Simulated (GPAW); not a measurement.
Crystal: In.

```xyz
1
Lattice="-1.8825 1.8825 1.8825 1.8825 -1.8825 1.8825 1.8825 1.8825 -1.8825" Properties=species:S:1:pos:R:3 pbc="T T T"
In    0.0000    0.0000    0.0000
```

This isn't the form of In at room conditions, which is tetragonal.

* Program: GPAW 26.7.0
* Task: relaxation of cell and atoms
* Functional: LDA
* Potentials or basis: the program's PAW data sets (release 1.2.1) made for this functional
* Cutoff: 600 eV
* Basis: pw
* k mesh: 10 × 10 × 10
* Occupations: fermi-dirac, width 0.05 eV
* Spin: no spin polarisation

At the start: pressure -3.1 GPa; volume 26.69 Å³/atom.

Where does the relaxation end?

Over 4 steps the energy falls by 21.0 meV/atom and the volume is 24.65 Å³/atom (-7.6 %); space group Im-3m (No. 229, to 0.05 Å).

The path:
| step | energy change (eV) | largest force (eV/Å) | pressure (GPa) | volume (Å³) |
| --- | --- | --- | --- | --- |
| 1 | 0.0000 | 0.0000 | -3.14 | 26.69 |
| 2 | -0.0099 | 0.0000 | -2.38 | 26.09 |
| 3 | -0.0208 | 0.0000 | 0.34 | 24.46 |
| 4 | -0.0210 | 0.0000 | -0.03 | 24.65 |

Final structure:
```xyz
1
Lattice="-1.8333 1.8333 1.8333 1.8333 -1.8333 1.8333 1.8333 1.8333 -1.8333" Properties=species:S:1:pos:R:3 pbc="T T T"
In    0.0000    0.0000    0.0000
```

Caveat: the real-space grid changes only in steps as the cell moves.

The LDA cell relaxation behind this needed 56 s of wall time on one thread of Arm Neoverse N1. The host was shared with other jobs.
